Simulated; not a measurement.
**InRh: equation of state with PBEsol**

Crystal: InRh.

```
In Rh
1.0
     3.19600    0.00000    0.00000
     0.00000    3.19600    0.00000
     0.00000    0.00000    3.19600
In Rh
1 1
Direct
  0.50000 0.50000 0.50000
  0.00000 0.00000 0.00000
```

* Program: an electronic-structure code
* Task: equation of state
* Functional: PBEsol
* Potentials or basis: PseudoDojo standard
* Cutoff: 1197 eV
* Density cutoff: 4789 eV
* k mesh: 8 × 8 × 8
* Occupations: fermi-dirac, width 0.05 eV
* Spin: no spin polarisation

- Equilibrium volume: 16.27 Å³/atom
- Bulk modulus: 174 GPa
- Pressure derivative of the bulk modulus: 5.1

Energy against volume, from the lowest point:
| volume (Å³/atom) | energy (meV/atom) |
| --- | --- |
| 15.343 | 32.03 |
| 15.670 | 12.79 |
| 15.996 | 2.44 |
| 16.323 | 0.00 |
| 16.649 | 4.53 |
| 16.976 | 15.24 |
| 17.302 | 31.38 |

All runs of the series together: 17 s on 2 threads of Intel(R) Xeon(R) Platinum 8375C CPU @ 2.90GHz (Ice Lake), with other jobs on the host.
